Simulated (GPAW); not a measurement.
# Li2O (Fm-3m) in GPAW: convergence with bands over plane waves of the response

Aim: find how far bands over plane waves of the response must go before the results for Li2O settle, at PBE. This setting moves, with any that are tied to it; all else stays.

All numbers are computed with GPAW 26.7.0; they aren't measurements. Logs are shortened: lines on timing, memory, paths and dates and some standing lists are left out, and cuts for length are marked. The log counts tension as positive stress, the text compression.

## Step 1: The crystal as given

Symmetry: Fm-3m, No. 225, cubic system. Conventional cell: a = 4.654 Å, b = 4.654 Å, c = 4.654 Å, α = 90.00°, β = 90.00°, γ = 90.00°. Around O (site symmetry m-3m) lie 8 Li at 2.02 Å. Li (site symmetry -43m) has 4 O at 2.02 Å as nearest neighbours.

The cell comes from a database or a generator and needn't be the stable form of this composition.

## Step 2: With bands over plane waves of the response 0.15

run.py reads:

```python
import json
import numpy as np
import spglib
from ase import Atoms
from ase.dft.bandgap import bandgap
from ase.io import read, write
from gpaw import GPAW, PW
from gpaw.response.g0w0 import G0W0

atoms = read('Li2O.cif')
cell, positions, numbers = spglib.find_primitive(
    (atoms.cell[:], atoms.get_scaled_positions(), atoms.numbers), symprec=1e-4)
atoms = Atoms(numbers, cell=cell, scaled_positions=positions, pbc=True)

calc = GPAW(mode=PW(650),
            xc='PBE',
            kpts={'size': (5, 5, 5), 'gamma': True},
            occupations={'name': 'fermi-dirac', 'width': 0.001},
            nbands=12,
            convergence={'density': 1e-06},
            maxiter=150,
            txt='gpaw.txt')
atoms.calc = calc
energy = atoms.get_potential_energy()
calc.write('gs.gpw')
write('result.traj', atoms)
print(f'Energy: {energy:.6f} eV')
print('Fermi level:', round(calc.get_fermi_level(), 4), 'eV')
print(f'Gap: {bandgap(calc)[0]:.4f} eV, direct: {bandgap(calc, direct=True)[0]:.4f} eV')

calc.diagonalize_full_hamiltonian(nbands=15)
calc.write('full.gpw', mode='all')

ibz = calc.get_ibz_k_points()
gap, vbm, cbm = bandgap(calc, output=None)
gap, direct, _ = bandgap(calc, direct=True, output=None)
gamma = int(np.abs(ibz).sum(1).argmin())
kpts = sorted({gamma, vbm[1], cbm[1], direct[1]})
gw = G0W0(calc='full.gpw',
          filename='gw',
          ecut=120,
          ecut_extrapolation=False,
          relbands=(-1, 1),
          kpts=kpts,
          integrate_gamma='WS',
          nbands=11,
          ppa=True)
gw.calculate()
results = {mode: {key: np.asarray(r[key]).tolist() for key in ['f', 'eps', 'vxc', 'exx', 'sigma', 'Z', 'qp', 'sigma_eskn']}
           for mode, r in gw.all_results.items()}
json.dump({'kpts': ibz[kpts].tolist(), 'results': results}, open('gw.json', 'w'))
for mode, r in results.items():
    f, qp = np.array(r['f']), np.array(r['qp'])
    print(mode, 'quasiparticle energies (eV):')
    print(qp.round(3))
    print(mode, 'gap:', round(qp[f < 0.5].min() - qp[f > 0.5].max(), 4), 'eV')
```

Li2O.cif reads:

```cif
data_Li2O
_cell_length_a 4.65370876
_cell_length_b 4.65370876
_cell_length_c 4.65370876
_cell_angle_alpha 90.00000000
_cell_angle_beta 90.00000000
_cell_angle_gamma 90.00000000
_space_group_name_H-M_alt 'Fm-3m'
_space_group_name_Hall '-F 4 2 3'
_space_group_IT_number 225
loop_
_space_group_symop_operation_xyz
'x,y,z'
'-x,-y,-z'
'-y,x,z'
'y,-x,-z'
'-x,-y,z'
'x,y,-z'
'y,-x,z'
'-y,x,-z'
'x,-y,-z'
'-x,y,z'
'-y,-x,-z'
'y,x,z'
'-x,y,-z'
'x,-y,z'
'y,x,-z'
'-y,-x,z'
'z,x,y'
'-z,-x,-y'
'z,-y,x'
'-z,y,-x'
'z,-x,-y'
'-z,x,y'
'z,y,-x'
'-z,-y,x'
'-z,x,-y'
'z,-x,y'
'-z,-y,-x'
'z,y,x'
'-z,-x,y'
'z,x,-y'
'-z,y,x'
'z,-y,-x'
'y,z,x'
'-y,-z,-x'
'x,z,-y'
'-x,-z,y'
'-y,z,-x'
'y,-z,x'
'-x,z,y'
'x,-z,-y'
'-y,-z,x'
'y,z,-x'
'-x,-z,-y'
'x,z,y'
'y,-z,-x'
'-y,z,x'
'x,-z,y'
'-x,z,-y'
'x,y+1/2,z+1/2'
'-x,-y+1/2,-z+1/2'
[... 63 lines left out ...]
'-z+1/2,-x,-y+1/2'
'z+1/2,-y,x+1/2'
'-z+1/2,y,-x+1/2'
'z+1/2,-x,-y+1/2'
'-z+1/2,x,y+1/2'
'z+1/2,y,-x+1/2'
'-z+1/2,-y,x+1/2'
'-z+1/2,x,-y+1/2'
'z+1/2,-x,y+1/2'
'-z+1/2,-y,-x+1/2'
'z+1/2,y,x+1/2'
'-z+1/2,-x,y+1/2'
'z+1/2,x,-y+1/2'
'-z+1/2,y,x+1/2'
'z+1/2,-y,-x+1/2'
'y+1/2,z,x+1/2'
'-y+1/2,-z,-x+1/2'
'x+1/2,z,-y+1/2'
'-x+1/2,-z,y+1/2'
'-y+1/2,z,-x+1/2'
'y+1/2,-z,x+1/2'
'-x+1/2,z,y+1/2'
'x+1/2,-z,-y+1/2'
'-y+1/2,-z,x+1/2'
'y+1/2,z,-x+1/2'
'-x+1/2,-z,-y+1/2'
'x+1/2,z,y+1/2'
'y+1/2,-z,-x+1/2'
'-y+1/2,z,x+1/2'
'x+1/2,-z,y+1/2'
'-x+1/2,z,-y+1/2'
'x+1/2,y+1/2,z'
'-x+1/2,-y+1/2,-z'
'-y+1/2,x+1/2,z'
'y+1/2,-x+1/2,-z'
'-x+1/2,-y+1/2,z'
'x+1/2,y+1/2,-z'
'y+1/2,-x+1/2,z'
'-y+1/2,x+1/2,-z'
'x+1/2,-y+1/2,-z'
'-x+1/2,y+1/2,z'
'-y+1/2,-x+1/2,-z'
'y+1/2,x+1/2,z'
'-x+1/2,y+1/2,-z'
'x+1/2,-y+1/2,z'
'y+1/2,x+1/2,-z'
'-y+1/2,-x+1/2,z'
'z+1/2,x+1/2,y'
'-z+1/2,-x+1/2,-y'
'z+1/2,-y+1/2,x'
'-z+1/2,y+1/2,-x'
'z+1/2,-x+1/2,-y'
'-z+1/2,x+1/2,y'
'z+1/2,y+1/2,-x'
'-z+1/2,-y+1/2,x'
'-z+1/2,x+1/2,-y'
'z+1/2,-x+1/2,y'
'-z+1/2,-y+1/2,-x'
'z+1/2,y+1/2,x'
'-z+1/2,-x+1/2,y'
'z+1/2,x+1/2,-y'
'-z+1/2,y+1/2,x'
'z+1/2,-y+1/2,-x'
'y+1/2,z+1/2,x'
'-y+1/2,-z+1/2,-x'
'x+1/2,z+1/2,-y'
'-x+1/2,-z+1/2,y'
'-y+1/2,z+1/2,-x'
'y+1/2,-z+1/2,x'
'-x+1/2,z+1/2,y'
'x+1/2,-z+1/2,-y'
'-y+1/2,-z+1/2,x'
'y+1/2,z+1/2,-x'
'-x+1/2,-z+1/2,-y'
'x+1/2,z+1/2,y'
'y+1/2,-z+1/2,-x'
'-y+1/2,z+1/2,x'
'x+1/2,-z+1/2,y'
'-x+1/2,z+1/2,-y'
loop_
_atom_site_label
_atom_site_type_symbol
_atom_site_symmetry_multiplicity
_atom_site_Wyckoff_symbol
_atom_site_fract_x
_atom_site_fract_y
_atom_site_fract_z
_atom_site_occupancy
O1 O 4 a 0.0000000000 0.0000000000 0.0000000000 1
Li1 Li 8 c 0.2500000000 0.7500000000 0.7500000000 1
```

Potentials or basis: GPAW PAW data sets (gpaw-data 1.2.1), pw.

Launch:

```sh
$ OMP_NUM_THREADS=1 python run.py
```

gpaw.txt:

```text
__  _  _
 | _ |_)|_||  |
 |__||  | ||/\| - 26.7.0

Input parameters:
  mode=PW(ecut=650.0),
  convergence={'density': 1e-06},
  kpts=MonkhorstPack(size=(5, 5, 5), gamma=True),
  maxiter=150,
  nbands=12,
  occupations=Occupations(name='fermi-dirac', width=0.001),
  xc=XC(name='PBE')

Diagonalizing LCAO Hamiltonian
Converting LCAO to pw mode

                  Li

           Li

       O

Atoms  # Å, Bohr magnetons
|   | symbol |        x |        y |        z |    initial magnetic moments |
|---|--------|----------|----------|----------|-----------------------------|
| 0 |      O | 0.000000 | 0.000000 | 0.000000 | ( 0.0000,  0.0000,  0.0000) |
| 1 |     Li | 1.163427 | 1.163427 | 1.163427 | ( 0.0000,  0.0000,  0.0000) |
| 2 |     Li | 3.490282 | 3.490282 | 3.490282 | ( 0.0000,  0.0000,  0.0000) |

Unit cell  # Å
| periodic |        x |        y |        z |  lengths |    angles |
|----------|----------|----------|----------|----------|-----------|
|      yes | 0.000000 | 2.326854 | 2.326854 | 3.290669 | 60.000000 |
|      yes | 2.326854 | 0.000000 | 2.326854 | 3.290669 | 60.000000 |
|      yes | 2.326854 | 2.326854 | 0.000000 | 3.290669 | 60.000000 |

Number of symmetries: 48
Symmetry operations  # r_c * U_cc + t_c -> r_c
|    | kind |            matrix            |
|----|------|------------------------------|
|  0 |  σ   |  1, 0, 0,  1, 0,-1,  1,-1, 0 |
|  1 |  C2  |  1, 0, 0,  1,-1, 0,  1, 0,-1 |
|  2 |  E   |  1, 0, 0,  0, 1, 0,  0, 0, 1 |
|  3 |  σ   |  1, 0, 0,  0, 0, 1,  0, 1, 0 |
|  4 |  C4  |  1, 0,-1,  1, 0, 0,  1,-1, 0 |
|  5 |  S6  |  1, 0,-1,  1,-1, 0,  1, 0, 0 |
|  6 |  σ   |  1, 0,-1,  0, 1,-1,  0, 0,-1 |
|  7 |  C3  |  1, 0,-1,  0, 0,-1,  0, 1,-1 |
|  8 |  S6  |  1,-1, 0,  1, 0, 0,  1, 0,-1 |
|  9 |  C4  |  1,-1, 0,  1, 0,-1,  1, 0, 0 |
| 10 |  C3  |  1,-1, 0,  0,-1, 1,  0,-1, 0 |
| 11 |  σ   |  1,-1, 0,  0,-1, 0,  0,-1, 1 |
| 12 |  σ   |  0, 1, 0,  1, 0, 0,  0, 0, 1 |
| 13 |  C4  |  0, 1, 0,  0, 1,-1, -1, 1, 0 |
| 14 |  C3  |  0, 1, 0,  0, 0, 1,  1, 0, 0 |
| 15 |  S6  |  0, 1, 0, -1, 1, 0,  0, 1,-1 |
| 16 |  C2  |  0, 1,-1,  1, 0,-1,  0, 0,-1 |
| 17 |  σ   |  0, 1,-1,  0, 1, 0, -1, 1, 0 |
| 18 |  S4  |  0, 1,-1,  0, 0,-1,  1, 0,-1 |
| 19 |  C4  |  0, 1,-1, -1, 1, 0,  0, 1, 0 |
| 20 |  C3  |  0, 0, 1,  1, 0, 0,  0, 1, 0 |
| 21 |  σ   |  0, 0, 1,  0, 1, 0,  1, 0, 0 |
| 22 |  S6  |  0, 0, 1,  0,-1, 1, -1, 0, 1 |
| 23 |  C4  |  0, 0, 1, -1, 0, 1,  0,-1, 1 |
| 24 |  S4  |  0, 0,-1,  1, 0,-1,  0, 1,-1 |
| 25 |  C3  |  0, 0,-1,  0, 1,-1,  1, 0,-1 |
| 26 |  C2  |  0, 0,-1,  0,-1, 0, -1, 0, 0 |
| 27 |  S6  |  0, 0,-1, -1, 0, 0,  0,-1, 0 |
| 28 |  S4  |  0,-1, 1,  1,-1, 0,  0,-1, 0 |
| 29 |  C4  |  0,-1, 1,  0, 0, 1, -1, 0, 1 |
| 30 |  C2  |  0,-1, 1,  0,-1, 0,  1,-1, 0 |
| 31 |  σ   |  0,-1, 1, -1, 0, 1,  0, 0, 1 |
| 32 |  C3  |  0,-1, 0,  1,-1, 0,  0,-1, 1 |
| 33 |  S6  |  0,-1, 0,  0, 0,-1, -1, 0, 0 |
| 34 |  S4  |  0,-1, 0,  0,-1, 1,  1,-1, 0 |
| 35 |  C2  |  0,-1, 0, -1, 0, 0,  0, 0,-1 |
| 36 |  C2  | -1, 1, 0,  0, 1, 0,  0, 1,-1 |
| 37 |  S6  | -1, 1, 0,  0, 1,-1,  0, 1, 0 |
| 38 |  S4  | -1, 1, 0, -1, 0, 1, -1, 0, 0 |
| 39 |  C3  | -1, 1, 0, -1, 0, 0, -1, 0, 1 |
| 40 |  S6  | -1, 0, 1,  0, 0, 1,  0,-1, 1 |
| 41 |  C2  | -1, 0, 1,  0,-1, 1,  0, 0, 1 |
| 42 |  C3  | -1, 0, 1, -1, 1, 0, -1, 0, 0 |
| 43 |  S4  | -1, 0, 1, -1, 0, 0, -1, 1, 0 |
| 44 |  C2  | -1, 0, 0,  0, 0,-1,  0,-1, 0 |
| 45 |  i   | -1, 0, 0,  0,-1, 0,  0, 0,-1 |
| 46 |  σ   | -1, 0, 0, -1, 1, 0, -1, 0, 1 |
| 47 |  C2  | -1, 0, 0, -1, 0, 1, -1, 1, 0 |

BZ-sampling:
  Number of BZ points: 125
  Number of IBZ points: 10

  Monkhorst-Pack size: [5, 5, 5]
  Monkhorst-Pack shift: [0, 0, 0]

K-points  # in reciprocal-cell coordinates
|   |                                coordinates |     weight |
|---|--------------------------------------------|------------|
| 0 | (  0.00000000,   0.00000000,   0.00000000) | 0.00800000 |
| 1 | (  0.20000000,   0.20000000,   0.00000000) | 0.04800000 |
| 2 | (  0.20000000,   0.20000000,   0.20000000) | 0.06400000 |
| 3 | (  0.40000000,   0.20000000,  -0.20000000) | 0.19200000 |
| 4 | (  0.40000000,   0.20000000,   0.20000000) | 0.09600000 |
| 5 | (  0.40000000,   0.40000000,  -0.40000000) | 0.19200000 |
| 6 | (  0.40000000,   0.40000000,  -0.20000000) | 0.09600000 |
| 7 | (  0.40000000,   0.40000000,   0.00000000) | 0.04800000 |
| 8 | (  0.40000000,   0.40000000,   0.20000000) | 0.19200000 |
| 9 | (  0.40000000,   0.40000000,   0.40000000) | 0.06400000 |

Plane wave coefficients: 962
Cutoff: 650.0 eV

Spin-components: 1 (collinear spins)
Bands:           12
Projectors:      11
Spin-degeneracy: 2
Datatype:        complex128

Parallelization:
  kpt:    1
  domain: 1
  band:   1

Density:
  Valence electrons: 8.0
  Components: 1
  Grid points: [20 20 20]
  Charge: 0.0  # |e|

Potential:
  Grid points: [20 20 20]

species:
  O:
    name:    Oxygen
    Z:       8.0
    valence: 6
    core:    2
    charge:  0.0  # [|e|]
    compensation charges:
      type: gauss
      rc: 0.21  # [Å]
      lmax: 2
    cutoffs:
      filter: 1.17  # [Å]
      core: 0.83  # [Å]
    projectors
    | kind |    occ | energy [eV] | rcut [Å] |
    |------|--------|-------------|----------|
    |   2s |  2.000 |     -23.961 |    0.688 |
    |   2p |  4.000 |      -9.029 |    0.598 |
    |    s |        |       3.251 |    0.688 |
    |    p |        |      18.182 |    0.598 |
    |    d |        |       0.000 |    0.619 |

    Using partial waves for O as LCAO basis

  Li:
    name:    Lithium
    Z:       3.0
    valence: 1
    core:    2
    charge:  0.0  # [|e|]
    compensation charges:
      type: gauss
      rc: 0.33  # [Å]
      lmax: 2
    cutoffs:
      filter: 1.91  # [Å]
      core: 2.55  # [Å]
    projectors
    | kind |    occ | energy [eV] | rcut [Å] |
    |------|--------|-------------|----------|
    |   2s |  1.000 |      -2.874 |    1.058 |
    |   2p |  0.000 |      -1.090 |    1.058 |
    |    s |        |      24.337 |    1.058 |

    Using partial waves for Li as LCAO basis

Reference energy: -2446.427942  # eV

eigensolver:
  PPCG
  Converge bands: occupied
  niter=2

density mixing:
  MSR1-Mixer
  Pratt-step length: 0.05
  Maximum mixing coefficient: 0.75
  Old densities: 10
  SVD Regularization: 0.005
  Good broyden scale: 1.0
  Trust region scale: 1.0
  Backstep threshold: 4.0
  History deletion threshold: 6.0
  Fourier metric: weight=20.0, sigma=0.015

occupation numbers:
  Fermi-Dirac:
    width: 0.0010  # eV

poisson solver:
  ecut: 5200.0  # eV

xc functional:
  name: PBE with 2 nearest neighbor stencil

convergence criteria:
- Maximum integral of absolute [dens]ity change: 1e-06 electrons / valence electron
- Maximum [total energy] change in last 3 cyles: 0.0005 eV / valence electron
- Maximum integral of absolute [eigenst]ate change: 4e-08 eV^2 / valence electron
maximum number of iterations: 150

SCF iterations
|iter     | |      energy | eigst |  dens |
|---------|-|-------------|-------|-------|
|iter:   1| |  -15.221479 | -0.24 |       |
|iter:   2| |  -14.996164 | -2.60 | -0.75 |
|iter:   3| |  -14.399698 | -1.65 | -0.80 |
|iter:   4| |  -14.396751 | -3.18 | -1.24 |
|iter:   5| |  -14.403927 | -3.09 | -1.50 |
|iter:   6| |  -14.404048 | -5.64 | -2.60 |
|iter:   7| |  -14.404082c| -5.87 | -2.94 |
|iter:   8| |  -14.404082c| -8.38c| -4.25 |
|iter:   9| |  -14.404082c| -7.48c| -4.64 |
|iter:  10| |  -14.404082c| -8.70c| -5.95 |
|iter:  11| |  -14.404082c| -9.88c| -6.34c|

Converged in 11 steps
Energy contributions relative to reference atoms: (reference = -2446.427942)

Energy contributions:
  Kinetic:          15.761042
  Coulomb:         -14.406412
  Zero:              0.193307
  External:          0.000000
  Xc:              -15.952019
  Entropy:          -0.000000
  Spinorbit:         0.000000
  ----------------------------
  Free energy:     -14.404082
  Extrapolated:    -14.404082

dipole moment: (-13.053648, -13.053648, -13.053648)  # |e|*Ang

Fermi level: 2.825
Eigenvalues  # (at kpt = [0.000, 0.000, 0.000])
| band index |      eig [eV] | occ [0-2] |
|------------|---------------|-----------|
|          0 |       -14.198 |     2.000 |
|          1 |         1.237 |     2.000 |
|          2 |         1.238 |     2.000 |
|          3 |         1.238 |     2.000 |
|          4 |         6.327 |     0.000 |
|          5 |        13.067 |     0.000 |
|          6 |        13.067 |     0.000 |
|          7 |        13.067 |     0.000 |
|          8 |        20.116 |     0.000 |
|          9 |        20.116 |     0.000 |
|         10 |        20.116 |     0.000 |
|         11 |        28.497 |     0.000 |

Gap: 5.090 eV
Transition (v -> c):
  (s=0, k=0, n=3, [0.00, 0.00, 0.00]) -> (s=0, k=0, n=4, [0.00, 0.00, 0.00])
No difference between direct/indirect transitions
# Writing to gs.gpw (mode='')

Matrix size: 962x962
# Writing to full.gpw (mode='all')
```

It took 21 s on 1 thread of Arm Neoverse V1, shared host; peak memory 0.28 GiB.

Results:

```yaml
Free_energy: -14.4041 eV
Band_gap_on_the_k_mesh_mean-field_level: 5.09 eV, direct
Quasiparticle_gap: 7.29 eV
Least_direct_quasiparticle_gap: 7.29 eV
```

(Continued in part 2 of 2.)
